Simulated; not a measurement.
## AgCl (Chlorargyrite) under changes of volume

One of the cells (20.458 Å³/atom); the others are scaled copies at fixed shape and fractional positions:

```xyz
2
Lattice="0.0000 2.7350 2.7350 2.7350 0.0000 2.7350 2.7350 2.7350 0.0000" Properties=species:S:1:pos:R:3 pbc="T T T"
Ag    0.0000    0.0000    0.0000
Cl    2.7350    2.7350    2.7350
```

```yaml
Program: an electronic-structure code
Functional: r2SCAN
Potentials_or_basis: all-electron LAPW, scalar-relativistic
Cutoff: 217 eV (chosen from the basis error)
Basis_error_allowed: 0.001 eV/atom
k_mesh: 8 × 8 × 8
Occupations: fermi-dirac, width 0.05 eV
Spin: no spin polarisation
```

```csv
volume (Å³/atom),energy over the lowest point (meV/atom),pressure (GPa),gap on the mesh (eV)
19.231,39.68,6.8,1.50
19.640,?,?,?
20.049,13.44,3.6,1.49
20.458,5.91,2.3,1.48
20.868,1.54,1.1,1.48
21.277,0.00,0.1,1.48
21.686,0.96,-0.8,1.48
```

Q: What does the run at 19.640 Å³/atom give?

A: Energy over the lowest point 24.55 meV/atom; pressure 5.1 GPa; gap on the mesh 1.49 eV.

Worked out: A Birch-Murnaghan fit of order 3 (a polynomial in V^(-2/3)) to the other rows has its minimum at 21.32 Å³/atom with B0 = V·E''(V) = 50 GPa and B' = 5.2. It gives 24.55 meV/atom at 19.640 Å³/atom, against the run's 24.55, and -dE/dV = 5.1 GPa, against 5.1. A straight line through the other rows of the gap, of slope -0.173 eV per unit of ln V, gives 1.49 eV, against the run's 1.49.

Energies are extrapolated to zero smearing.

A mesh can miss the band edges. Spin-orbit coupling on Ag is left out.

Time and hardware: 7 timed runs behind this (r2SCAN single point; inputs of 2 atoms) needed 14 to 19 s of wall time each (median 15 s), on one thread of AMD EPYC 7R43 (Zen 3). Launch command: `dft run input.yaml --threads 1 --pin off --max-ram 3072MiB --backend cpu --events-out ev --progress --plain --runs-dir out`. The hosts were shared, and the program was a development build.
